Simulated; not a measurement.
The calculation used DFT PBE, scalar-relativistic, plane waves, PAW. Settings: cutoff 420 eV, Γ-centred meshes spaced at most about 0.3 Å⁻¹, and about 0.25 Å⁻¹ or finer for metals (2π included), Gaussian smearing. No spin polarisation.

All energies are static (0 K, no zero-point motion).

Two relaxed structures of HfC:

1.

Space group Fm-3m (No. 225). a = 4.651 Å, b = 4.651 Å, c = 4.651 Å, α = 90.00°, β = 90.00°, γ = 90.00°
| atom | site | symmetry | x | y | z |
| --- | --- | --- | --- | --- | --- |
| Hf | 4a | m-3m | 0.0000 | 0.0000 | 0.0000 |
| C | 4b | m-3m | 0.5000 | 0.0000 | 0.0000 |

2.

Space group P-6m2 (No. 187). a = 3.235 Å, b = 3.235 Å, c = 2.914 Å, α = 90.00°, β = 90.00°, γ = 120.00°
| atom | site | symmetry | x | y | z |
| --- | --- | --- | --- | --- | --- |
| Hf | 1a | -6m2 | 0.0000 | 0.0000 | 0.0000 |
| C | 1d | -6m2 | 0.3333 | 0.6667 | 0.5000 |

**Question.** Which would you expect to be lower, and how large is the difference?

**Answer.** Cell 1 is lower, by 0.76 eV/atom. Cell 1 has the rock salt type, space group Fm-3m (No. 225), 12.6 Å³/atom and no gap on its mesh; cell 2 has the tungsten carbide type, space group P-6m2 (No. 187), 13.2 Å³/atom and no gap. The denser one is the lower, and pressure would at first widen the difference. In cell 1, Hf has 6 C at 2.33 Å; C is surrounded by 6 Hf at 2.33 Å. In cell 2, around Hf lie 6 C at 2.37 Å and 2 Hf at 2.91 Å; around C lie 6 Hf at 2.37 Å. Origin: cell 1, reached from a cell as deposited in COD, among other starts; cell 2, invented.

These runs have no spin–orbit coupling, which can matter for Hf. Cells relaxed within their symmetry can be saddle points.
